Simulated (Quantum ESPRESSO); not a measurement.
# Sb (Pm-3m) in Quantum ESPRESSO: settings compared, part 2 of 2

Quantum ESPRESSO 7.5. Earlier steps stand in the parts before.

### Step 4. Band structure, PBEsol

Input file pw.in:

```
&CONTROL
  calculation = 'scf'
  prefix = 'pwscf'
  outdir = './tmp'
  pseudo_dir = './pseudo'
  tprnfor = .true.
  tstress = .true.
  disk_io = 'low'
/
&SYSTEM
  ibrav = 0
  nat = 1
  ntyp = 1
  ecutwfc = 45
  ecutrho = 360
  nbnd = 13
  occupations = 'smearing'
  smearing = 'fd'
  degauss = 0.00367493
/
&ELECTRONS
  conv_thr = 2d-10
  electron_maxstep = 120
  mixing_beta = 0.5
/
ATOMIC_SPECIES
Sb   121.7600 sb_pbesol_v1.4.uspp.F.UPF
CELL_PARAMETERS angstrom
   3.1600000000    0.0000000000    0.0000000000
   0.0000000000    3.1600000000    0.0000000000
   0.0000000000    0.0000000000    3.1600000000
ATOMIC_POSITIONS crystal
Sb     0.0000000000    0.0000000000    0.0000000000
K_POINTS automatic
8 8 8 0 0 0
```

Input file bands.in:

```
&CONTROL
  calculation = 'bands'
  prefix = 'pwscf'
  outdir = './tmp'
  pseudo_dir = './pseudo'
  disk_io = 'low'
  verbosity = 'high'
/
&SYSTEM
  ibrav = 0
  nat = 1
  ntyp = 1
  ecutwfc = 45
  ecutrho = 360
  nbnd = 13
  occupations = 'smearing'
  smearing = 'fd'
  degauss = 0.00367493
/
&ELECTRONS
  conv_thr = 1d-08
  electron_maxstep = 120
  mixing_beta = 0.5
  diago_full_acc = .true.
  startingwfc = 'random'
/
ATOMIC_SPECIES
Sb   121.7600 sb_pbesol_v1.4.uspp.F.UPF
CELL_PARAMETERS angstrom
   3.1600000000    0.0000000000    0.0000000000
   0.0000000000    3.1600000000    0.0000000000
   0.0000000000    0.0000000000    3.1600000000
ATOMIC_POSITIONS crystal
Sb     0.0000000000    0.0000000000    0.0000000000
K_POINTS crystal
60
 0.0000000000  0.0000000000  0.0000000000 1
 0.0000000000  0.0714285714  0.0000000000 1
 0.0000000000  0.1428571429  0.0000000000 1
 0.0000000000  0.2142857143  0.0000000000 1
 0.0000000000  0.2857142857  0.0000000000 1
 0.0000000000  0.3571428571  0.0000000000 1
 0.0000000000  0.4285714286  0.0000000000 1
 0.0000000000  0.5000000000  0.0000000000 1
 0.0714285714  0.5000000000  0.0000000000 1
 0.1428571429  0.5000000000  0.0000000000 1
 0.2142857143  0.5000000000  0.0000000000 1
 0.2857142857  0.5000000000  0.0000000000 1
 0.3571428571  0.5000000000  0.0000000000 1
 0.4285714286  0.5000000000  0.0000000000 1
 0.5000000000  0.5000000000  0.0000000000 1
 0.4545454545  0.4545454545  0.0000000000 1
 0.4090909091  0.4090909091  0.0000000000 1
 0.3636363636  0.3636363636  0.0000000000 1
 0.3181818182  0.3181818182  0.0000000000 1
 0.2727272727  0.2727272727  0.0000000000 1
 0.2272727273  0.2272727273  0.0000000000 1
 0.1818181818  0.1818181818  0.0000000000 1
 0.1363636364  0.1363636364  0.0000000000 1
 0.0909090909  0.0909090909  0.0000000000 1
 0.0454545455  0.0454545455  0.0000000000 1
 0.0000000000  0.0000000000  0.0000000000 1
 0.0357142857  0.0357142857  0.0357142857 1
 0.0714285714  0.0714285714  0.0714285714 1
 0.1071428571  0.1071428571  0.1071428571 1
 0.1428571429  0.1428571429  0.1428571429 1
 0.1785714286  0.1785714286  0.1785714286 1
 0.2142857143  0.2142857143  0.2142857143 1
 0.2500000000  0.2500000000  0.2500000000 1
 0.2857142857  0.2857142857  0.2857142857 1
 0.3214285714  0.3214285714  0.3214285714 1
 0.3571428571  0.3571428571  0.3571428571 1
 0.3928571429  0.3928571429  0.3928571429 1
 0.4285714286  0.4285714286  0.4285714286 1
 0.4642857143  0.4642857143  0.4642857143 1
 0.5000000000  0.5000000000  0.5000000000 1
 0.4545454545  0.5000000000  0.4545454545 1
 0.4090909091  0.5000000000  0.4090909091 1
 0.3636363636  0.5000000000  0.3636363636 1
 0.3181818182  0.5000000000  0.3181818182 1
 0.2727272727  0.5000000000  0.2727272727 1
 0.2272727273  0.5000000000  0.2272727273 1
 0.1818181818  0.5000000000  0.1818181818 1
 0.1363636364  0.5000000000  0.1363636364 1
 0.0909090909  0.5000000000  0.0909090909 1
 0.0454545455  0.5000000000  0.0454545455 1
 0.0000000000  0.5000000000  0.0000000000 1
 0.5000000000  0.5000000000  0.0000000000 1
 0.5000000000  0.5000000000  0.0625000000 1
 0.5000000000  0.5000000000  0.1250000000 1
 0.5000000000  0.5000000000  0.1875000000 1
 0.5000000000  0.5000000000  0.2500000000 1
 0.5000000000  0.5000000000  0.3125000000 1
 0.5000000000  0.5000000000  0.3750000000 1
 0.5000000000  0.5000000000  0.4375000000 1
 0.5000000000  0.5000000000  0.5000000000 1
```

Potentials or basis: GBRV 1.5 PBEsol.

Command:

```sh
$ OMP_NUM_THREADS=1 mpirun -n 2 pw.x -nk 2 -in pw.in > pw.out
$ OMP_NUM_THREADS=1 mpirun -n 2 pw.x -nk 2 -in bands.in > bands.out
```

pw.out:

```text
This program is part of the open-source Quantum ESPRESSO suite
     for quantum simulation of materials; please cite
[... 13 lines left out ...]
     --------------------
     sticks:   dense  smooth     PW     G-vecs:    dense   smooth      PW
     Sum        1033     509    169                24573     8709    1575

     Using Slab Decomposition

     bravais-lattice index     =            0
     lattice parameter (alat)  =       5.9715  a.u.
     unit-cell volume          =     212.9403 (a.u.)^3
     number of atoms/cell      =            1
     number of atomic types    =            1
     number of electrons       =        15.00
     number of Kohn-Sham states=           13
     kinetic-energy cutoff     =      45.0000  Ry
     charge density cutoff     =     360.0000  Ry
     scf convergence threshold =      2.0E-10
     mixing beta               =       0.5000
     number of iterations used =            8  plain     mixing
     Exchange-correlation= SLA  PW   PSX  PSC
                           (   1   4  10   8   0   0   0)

     celldm(1)=   5.971535  celldm(2)=   0.000000  celldm(3)=   0.000000
     celldm(4)=   0.000000  celldm(5)=   0.000000  celldm(6)=   0.000000

     crystal axes: (cart. coord. in units of alat)
               a(1) = (   1.000000   0.000000   0.000000 )
               a(2) = (   0.000000   1.000000   0.000000 )
               a(3) = (   0.000000   0.000000   1.000000 )

     reciprocal axes: (cart. coord. in units 2 pi/alat)
               b(1) = (  1.000000  0.000000  0.000000 )
               b(2) = (  0.000000  1.000000  0.000000 )
               b(3) = (  0.000000  0.000000  1.000000 )

     PseudoPot. # 1 for Sb read from file:
     sb_pbesol_v1.4.uspp.F.UPF
     Pseudo is Ultrasoft + core correction, Zval = 15.0
[... 60 lines left out ...]

     Smooth grid:     8709 G-vectors     FFT dimensions: (  25,  25,  25)

     Check: negative core charge=   -0.000003

     Initial potential from superposition of free atoms

     starting charge      14.0000, renormalised to      15.0000
     Starting wfcs are    9 randomized atomic wfcs +    4 random wfcs

     Self-consistent Calculation

     iteration #  1     ecut=    45.00 Ry     beta= 0.50
     Davidson diagonalization with overlap
     ethr =  1.00E-02,  avg # of iterations =  6.0

     total energy              =    -184.37692468 Ry
     estimated scf accuracy    <       1.05743939 Ry
[... 50 lines left out ...]
     iteration #  9     ecut=    45.00 Ry     beta= 0.50
     Davidson diagonalization with overlap
     ethr =  2.48E-12,  avg # of iterations =  2.0

     End of self-consistent calculation

          k = 0.0000 0.0000 0.0000 (  1045 PWs)   bands (ev):

   -19.9350 -19.9350 -19.7896 -19.7896 -19.7896  -2.8656  12.2471  12.2471
    12.2471  16.1982  16.1982  16.9142  28.5325
[... 163 lines left out ...]
   -19.8672 -19.8601 -19.8601 -19.7475 -19.7276   3.5356   7.2629   7.2629
     8.8342  13.2740  14.8719  14.8719  17.3965

          k =-0.5000-0.5000-0.5000 (  1064 PWs)   bands (ev):

   -19.8664 -19.8664 -19.8664 -19.7272 -19.7272   4.2291   7.6248   7.6248
     7.6248  14.0733  14.0733  14.0733  16.1471

     the Fermi energy is     9.0647 ev

!    total energy              =    -184.59465304 Ry
     estimated scf accuracy    <          2.6E-12 Ry
     smearing contrib. (-TS)   =      -0.00053470 Ry
     internal energy E=F+TS    =    -184.59411834 Ry

     The total energy is F=E-TS. E is the sum of the following terms:
     one-electron contribution =     -84.12240600 Ry
     hartree contribution      =      49.96136969 Ry
     xc contribution           =     -43.52723947 Ry
     ewald contribution        =    -106.90584257 Ry

     convergence has been achieved in   9 iterations

     Forces acting on atoms (cartesian axes, Ry/au):

     atom    1 type  1   force =     0.00000000    0.00000000    0.00000000

     Total force =     0.000000     Total SCF correction =     0.000000

     Computing stress (Cartesian axis) and pressure

          total   stress  (Ry/bohr**3)                   (kbar)     P=      -48.47
  -0.00032949   0.00000000   0.00000000          -48.47        0.00        0.00
   0.00000000  -0.00032949   0.00000000            0.00      -48.47        0.00
   0.00000000   0.00000000  -0.00032949            0.00        0.00      -48.47

=------------------------------------------------------------------------------=
   JOB DONE.
=------------------------------------------------------------------------------=
```

Wall time 7.6 s (2 MPI ranks of Arm Neoverse V2, shared host); peak memory 0.18 GiB.

Results:

```
Free energy            : -2511.5382 eV
Pressure               : -4.8 GPa
Band gap on the k mesh : none (metal or under the smearing width)
```

Levels at the corners of the path, in eV from the Fermi level:
| point | band 6 | band 7 | band 8 | band 9 | band 10 | band 11 |
| --- | --- | --- | --- | --- | --- | --- |
| Γ | -11.93 | 3.18 | 3.18 | 3.18 | 7.13 | 7.13 |
| X | -9.70 | -5.16 | 5.01 | 5.01 | 9.38 | 10.51 |
| M | -7.38 | -3.23 | -3.23 | 2.40 | 6.82 | 13.32 |
| Γ | -11.93 | 3.18 | 3.18 | 3.18 | 7.13 | 7.13 |
| R | -4.84 | -1.44 | -1.44 | -1.44 | 5.01 | 5.01 |
| X | -9.70 | -5.16 | 5.01 | 5.01 | 9.38 | 10.51 |
| M | -7.38 | -3.23 | -3.23 | 2.40 | 6.82 | 13.32 |
| R | -4.84 | -1.44 | -1.44 | -1.44 | 5.01 | 5.01 |

Caveat: spin-orbit coupling is left out, which moves the levels of the heavy elements.

### Step 5. Single point, LDA, 29.66 Å³/atom

pw.in, as its differences from that of step 4:

```diff
@@ -7,3 +7,3 @@
   tstress = .true.
-  disk_io = 'low'
+  disk_io = 'nowf'
 /
@@ -26,7 +26,7 @@
 ATOMIC_SPECIES
-Sb   121.7600 sb_pbesol_v1.4.uspp.F.UPF
+Sb   121.7600 sb_lda_v1.4.uspp.F.UPF
 CELL_PARAMETERS angstrom
-   3.1600000000    0.0000000000    0.0000000000
-   0.0000000000    3.1600000000    0.0000000000
-   0.0000000000    0.0000000000    3.1600000000
+   3.0954921035    0.0000000000    0.0000000000
+   0.0000000000    3.0954921035    0.0000000000
+   0.0000000000    0.0000000000    3.0954921035
 ATOMIC_POSITIONS crystal
```

Potentials or basis: GBRV 1.5 LDA.

Command:

```sh
$ OMP_NUM_THREADS=1 mpirun -n 2 pw.x -nk 2 -in pw.in > pw.out
```

It took 3.1 s on 2 MPI ranks of Arm Neoverse V2, shared host; peak memory 0.18 GiB.

The run converged. Its results:

```yaml
Free_energy: -2511.1331 eV
Pressure: -3.0 GPa
Band_gap_on_the_k_mesh: none (metal or under the smearing width)
```

### Step 6. Single point, LDA, 30.29 Å³/atom

pw.in, as its differences from that of step 5:

```diff
@@ -28,5 +28,5 @@
 CELL_PARAMETERS angstrom
-   3.0954921035    0.0000000000    0.0000000000
-   0.0000000000    3.0954921035    0.0000000000
-   0.0000000000    0.0000000000    3.0954921035
+   3.1172920620    0.0000000000    0.0000000000
+   0.0000000000    3.1172920620    0.0000000000
+   0.0000000000    0.0000000000    3.1172920620
 ATOMIC_POSITIONS crystal
```

Potentials or basis: GBRV 1.5 LDA.

Command:

```sh
$ OMP_NUM_THREADS=1 mpirun -n 2 pw.x -nk 2 -in pw.in > pw.out
```

Run time: 3.1 s. Hardware: 2 MPI ranks of Arm Neoverse V2, shared host; peak memory 0.18 GiB.

The run converged. Its results:

- Free energy: -2511.1203 eV
- Pressure: -4.1 GPa
- Band gap on the k mesh: none (metal or under the smearing width)

### Step 7. Single point, LDA, 30.92 Å³/atom

pw.in, as its differences from that of step 6:

```diff
@@ -28,5 +28,5 @@
 CELL_PARAMETERS angstrom
-   3.1172920620    0.0000000000    0.0000000000
-   0.0000000000    3.1172920620    0.0000000000
-   0.0000000000    0.0000000000    3.1172920620
+   3.1387913073    0.0000000000    0.0000000000
+   0.0000000000    3.1387913073    0.0000000000
+   0.0000000000    0.0000000000    3.1387913073
 ATOMIC_POSITIONS crystal
```

Command:

```sh
$ OMP_NUM_THREADS=1 mpirun -n 2 pw.x -nk 2 -in pw.in > pw.out
```

It took 3.2 s on 2 MPI ranks of Arm Neoverse V2, shared host; peak memory 0.18 GiB.

Results (log left out):

| Property | Result |
| --- | --- |
| Free energy | -2511.1032 eV |
| Pressure | -5.0 GPa |
| Band gap on the k mesh | none (metal or under the smearing width) |

### Step 8. Single point, LDA, 31.55 Å³/atom

pw.in, as its differences from that of step 7:

```diff
@@ -28,5 +28,5 @@
 CELL_PARAMETERS angstrom
-   3.1387913073    0.0000000000    0.0000000000
-   0.0000000000    3.1387913073    0.0000000000
-   0.0000000000    0.0000000000    3.1387913073
+   3.1600000000    0.0000000000    0.0000000000
+   0.0000000000    3.1600000000    0.0000000000
+   0.0000000000    0.0000000000    3.1600000000
 ATOMIC_POSITIONS crystal
```

Command:

```sh
$ OMP_NUM_THREADS=1 mpirun -n 2 pw.x -nk 2 -in pw.in > pw.out
```

Run time: 3.5 s. Hardware: 2 MPI ranks of Arm Neoverse V2, shared host; peak memory 0.18 GiB.

It converged, with:

| Property | Result |
| --- | --- |
| Free energy | -2511.0826 eV |
| Pressure | -5.9 GPa |
| Band gap on the k mesh | none (metal or under the smearing width) |

### Step 9. Single point, LDA, 32.19 Å³/atom

pw.in, as its differences from that of step 8:

```diff
@@ -28,5 +28,5 @@
 CELL_PARAMETERS angstrom
-   3.1600000000    0.0000000000    0.0000000000
-   0.0000000000    3.1600000000    0.0000000000
-   0.0000000000    0.0000000000    3.1600000000
+   3.1809277622    0.0000000000    0.0000000000
+   0.0000000000    3.1809277622    0.0000000000
+   0.0000000000    0.0000000000    3.1809277622
 ATOMIC_POSITIONS crystal
```

Potentials or basis: GBRV 1.5 LDA.

Command:

```sh
$ OMP_NUM_THREADS=1 mpirun -n 2 pw.x -nk 2 -in pw.in > pw.out
```

It took 3.5 s on 2 MPI ranks of Arm Neoverse V2, shared host; peak memory 0.18 GiB.

Results (log left out):

```
Free energy            : -2511.0588 eV
Pressure               : -6.6 GPa
Band gap on the k mesh : none (metal or under the smearing width)
```

### Step 10. Single point, LDA, 32.82 Å³/atom

pw.in, as its differences from that of step 9:

```diff
@@ -28,5 +28,5 @@
 CELL_PARAMETERS angstrom
-   3.1809277622    0.0000000000    0.0000000000
-   0.0000000000    3.1809277622    0.0000000000
-   0.0000000000    0.0000000000    3.1809277622
+   3.2015837161    0.0000000000    0.0000000000
+   0.0000000000    3.2015837161    0.0000000000
+   0.0000000000    0.0000000000    3.2015837161
 ATOMIC_POSITIONS crystal
```

Command:

```sh
$ OMP_NUM_THREADS=1 mpirun -n 2 pw.x -nk 2 -in pw.in > pw.out
```

Wall time 3.6 s (2 MPI ranks of Arm Neoverse V2, shared host); peak memory 0.18 GiB.

Results (log left out):

```yaml
Free_energy: -2511.0323 eV
Pressure: -7.3 GPa
Band_gap_on_the_k_mesh: none (metal or under the smearing width)
```

### Step 11. Single point, LDA, 33.45 Å³/atom

pw.in, as its differences from that of step 10:

```diff
@@ -28,5 +28,5 @@
 CELL_PARAMETERS angstrom
-   3.2015837161    0.0000000000    0.0000000000
-   0.0000000000    3.2015837161    0.0000000000
-   0.0000000000    0.0000000000    3.2015837161
+   3.2219765189    0.0000000000    0.0000000000
+   0.0000000000    3.2219765189    0.0000000000
+   0.0000000000    0.0000000000    3.2219765189
 ATOMIC_POSITIONS crystal
```

Command:

```sh
$ OMP_NUM_THREADS=1 mpirun -n 2 pw.x -nk 2 -in pw.in > pw.out
```

It took 4.5 s on 2 MPI ranks of Arm Neoverse V2, shared host; peak memory 0.18 GiB.

It converged, with:

```yaml
Free_energy: -2511.0033 eV
Pressure: -7.8 GPa
Band_gap_on_the_k_mesh: none (metal or under the smearing width)
```

### Step 12. Equation of state, LDA

Potentials or basis: GBRV 1.5 LDA.

This step only gathers the single runs of the series.

What came out:

```yaml
Equilibrium_volume: "28.41 Å³/atom (rough: see the caveat)"
Bulk_modulus: 70 GPa (rough)
```

Energy against volume, from the lowest point:
```
volume (Å³/atom)  energy (meV/atom)
          29.661               0.00
          30.292              12.87
          30.923              29.94
          31.554              50.58
          32.186              74.35
          32.817             100.86
          33.448             129.82
```

Caveat: the minimum lies near or beyond the end of the volumes run. The run has no spin-orbit coupling, so splittings on Sb are missing.

### Step 13. The reference run

An earlier run on the cell as given: functional PBEsol; potentials or basis GBRV 1.5 PBEsol; cutoff 612 eV; density cutoff 4898 eV; k mesh 8 × 8 × 8; occupations fermi-dirac, width 0.05 eV; no spin polarisation.

- Pressure: -4.8 GPa
- Band gap on the k mesh: none (metal or under the smearing width)

### Step 14. The runs side by side

| task | level | potentials or basis | form of the LDA correlation | gap on the mesh (eV) | pressure (GPa) |
| --- | --- | --- | --- | --- | --- |
| band structure | PBEsol | GBRV 1.5 PBEsol | - | none | -4.8 |
| equation of state | LDA | GBRV 1.5 LDA | PZ81 | - | - |
| single point | PBEsol | GBRV 1.5 PBEsol | - | none | -4.8 |

Alike in all rows: no spin polarisation; cell as given; k mesh 8 × 8 × 8; cutoff (eV) 612; smearing fermi-dirac 0.05 eV.

Caveats: spin-orbit coupling is left out, which moves the levels of the heavy elements (some runs); the minimum lies near or beyond the end of the volumes run (some runs).

Total energies depend on the potentials used, so only differences within one code and one set of settings carry meaning.
